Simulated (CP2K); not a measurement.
A run of CP2K 2026.2 is set up as follows.

Contents of c_scf.inp:

```
&GLOBAL
  PROJECT c_scf
  RUN_TYPE ENERGY_FORCE
  PRINT_LEVEL LOW
&END GLOBAL
&FORCE_EVAL
  METHOD QS
  STRESS_TENSOR ANALYTICAL
  &DFT
    BASIS_SET_FILE_NAME BASIS_MOLOPT_UZH
    POTENTIAL_FILE_NAME POTENTIAL_UZH
    &MGRID
      CUTOFF 450
      REL_CUTOFF 60
      NGRIDS 4
    &END MGRID
    &QS
      METHOD GPW
      EPS_DEFAULT 1.0E-10
    &END QS
    &KPOINTS
      SCHEME MONKHORST-PACK 13 13 13
      GAMMA_CENTERED T
      SYMMETRY T
      SYMMETRY_BACKEND SPGLIB
    &END KPOINTS
    &SCF
      SCF_GUESS ATOMIC
      EPS_SCF 1.0E-6
      MAX_SCF 100
      ADDED_MOS 10
      CHOLESKY OFF
      EPS_EIGVAL 1.0E-7
      &DIAGONALIZATION ON
        ALGORITHM STANDARD
      &END DIAGONALIZATION
      &MIXING ON
        METHOD BROYDEN_MIXING
        ALPHA 0.4
        BETA 1.5
        NBUFFER 8
      &END MIXING
      &SMEAR ON
        METHOD GAUSSIAN
        SIGMA [eV] 0.020999999999999998
      &END SMEAR
    &END SCF
    &XC
      &XC_FUNCTIONAL
        &GGA_X_PBE
        &END GGA_X_PBE
        &GGA_C_PBE
        &END GGA_C_PBE
      &END XC_FUNCTIONAL
    &END XC
    &PRINT
      &KPOINTS ON
      &END KPOINTS
      &MULLIKEN ON
      &END MULLIKEN
      &MO ON
        ENERGIES T
        OCCUPATION_NUMBERS T
        &EACH
          QS_SCF 0
        &END EACH
        ADD_LAST NUMERIC
      &END MO
    &END PRINT
  &END DFT
  &SUBSYS
    &CELL
      A 2.5220660407 0.0000000000 0.0000000000
      B 1.2610330204 2.1841732613 0.0000000000
      C 1.2610330204 0.7280577538 2.0592582991
      PERIODIC XYZ
    &END CELL
    &COORD
      C   3.7830990611 2.1841732613 1.5444437243
      C   2.5220660407 1.4561155075 1.0296291496
    &END COORD
    &KIND C
      BASIS_SET TZVP-MOLOPT-PBE-GTH-q4
      POTENTIAL GTH-PBE-q4
    &END KIND
    &PRINT
      &ATOMIC_COORDINATES ON
      &END ATOMIC_COORDINATES
      &CELL ON
      &END CELL
    &END PRINT
  &END SUBSYS
  &PRINT
    &FORCES ON
    &END FORCES
    &STRESS_TENSOR ON
    &END STRESS_TENSOR
  &END PRINT
&END FORCE_EVAL
```

Potentials or basis: POTENTIAL_UZH C GTH-PBE-q4; TZVP-MOLOPT-PBE-GTH basis.

Run with:

```console
$ OMP_NUM_THREADS=1 cp2k.psmp -i c_scf.inp -o c_scf.out
```

(1) Estimate the pressure.

(2) Estimate the band gap on the k mesh.

## Answers

(1) 3.8 GPa.

(2) 4.54 eV, indirect (least direct gap 5.69 eV).

Caveat: an odd mesh through Γ misses points on the zone boundary, where band edges often lie; the basis of atomic orbitals isn't converged, which shifts pressures, moduli and gaps.

Time and hardware: the PBE single point behind this (2 atoms in its input) needed 56 s of wall time on one thread of Arm Neoverse V2. The host was shared with other jobs, which can slow a run.
